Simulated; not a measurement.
The system is NiO2.

```xyz
3
Lattice="1.4021 0.8095 6.9743 -1.4021 0.8095 6.9743 0.0000 -1.6190 6.9743" Properties=species:S:1:pos:R:3 pbc="T T T"
Ni    0.0000    0.0000    0.0000
O     0.0000    0.0000    7.9254
O     0.0000    0.0000   12.9975
```

The cell comes from a database or a generator and needn't be the stable form of this composition.

Base run:

- Program: an electronic-structure code
- Functional: PBE
- Potentials or basis: built-in PAW
- Cutoff: 420 eV (not typed: the program's choice for these potentials)
- k mesh: 9 × 9 × 9
- Occupations: fermi-dirac, width 0.05 eV
- Spin: collinear spin, ferromagnetic start
- Starting moments: [1.0, 0.0, 0.0] μB
- Fixed moment: 1 μB

Its results: pressure 4.7 GPa; site moments Ni +0.60; O +0.16 μB; largest force 0.116 eV/Å.

Task: After a change of settings the same cell gave: pressure 3.8 GPa; site moments Ni +0.49; O +0.13 μB; largest force 0.055 eV/Å. Which change was it?
A. fixed moment from 1 μB to 2 μB; moments at the start from [1.0, 0.0, 0.0] to [2.0, 0.0, 0.0]
B. fixed moment from 1 μB to 0.8 μB; moments at the start from [1.0, 0.0, 0.0] to [0.8, 0.0, 0.0]
C. fixed moment from 1 μB to 1.2 μB; moments at the start from [1.0, 0.0, 0.0] to [1.2, 0.0, 0.0]
D. fixed moment from 1 μB to 0.2 μB; moments at the start from [1.0, 0.0, 0.0] to [0.2, 0.0, 0.0]

Result: B.

Caveats: the total moment is fixed, so each spin has its own Fermi level; a cell with one magnetic atom can't hold antiferromagnetic order, which such compounds often take; the thresholds are loose for stress.

Wall time of the runs with 3 atoms in the input: PBE single point (7 runs), 5.1 to 7.6 s each on 2 threads of Arm Neoverse V2; PBE band structure, 30 s on 2 threads of Arm Neoverse N1. Launch command: `dft run input.yaml --threads 2 --pin off --max-ram 5632MiB --backend cpu --events-out ev --progress --plain --runs-dir out`. Each time covers all that its run computed. The hosts were shared, so the times are rough. The program was a development build.
